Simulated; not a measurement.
InRh under changes of volume

One of the cells (16.323 Å³/atom); the others are scaled copies at fixed shape and fractional positions:

```
In Rh
1.0
     3.19600    0.00000    0.00000
     0.00000    3.19600    0.00000
     0.00000    0.00000    3.19600
In Rh
1 1
Cartesian
  1.5980 1.5980 1.5980
  0.0000 0.0000 0.0000
```

```yaml
Program: an electronic-structure code
Functional: LDA
Potentials_or_basis: all-electron LAPW, scalar-relativistic
Cutoff: 263 eV (chosen from the basis error)
Basis_error_allowed: 0.001 eV/atom
k_mesh: 8 × 8 × 8
Occupations: fermi-dirac, width 0.05 eV
Spin: no spin polarisation
```

| volume (Å³/atom) | energy over the lowest point (meV/atom) | pressure (GPa) |
| --- | --- | --- |
| 15.343 | 7.24 | 5.8 |
| 15.670 | 0.00 | 1.4 |
| 15.996 | 1.14 | -2.4 |
| 16.323 | 9.65 | -5.8 |
| 16.649 | 24.63 | -8.8 |
| 16.976 | 45.28 | -11.4 |
| 17.302 | ? | ? |

Question: What does the run at 17.302 Å³/atom give?

Answer: Energy over the lowest point 70.96 meV/atom; pressure -13.7 GPa.

Worked out: A Birch-Murnaghan fit of order 3 (a polynomial in V^(-2/3)) to the other rows has its minimum at 15.78 Å³/atom with B0 = V·E''(V) = 190 GPa and B' = 5.3. It gives 70.85 meV/atom at 17.302 Å³/atom, against the run's 70.96, and -dE/dV = -13.7 GPa, against -13.7.

Energies are extrapolated to zero smearing.

Run times: 7 timed runs behind this (LDA single point; inputs of 2 atoms) needed 10 to 18 s of wall time each (median 14 s), on one thread of Intel Xeon at 2.7 GHz. Launch command: `dft run input.yaml --threads 1 --pin off --max-ram 3072MiB --backend cpu --events-out ev --progress --plain --runs-dir out`. The hosts were shared with other jobs. The program was a development build.
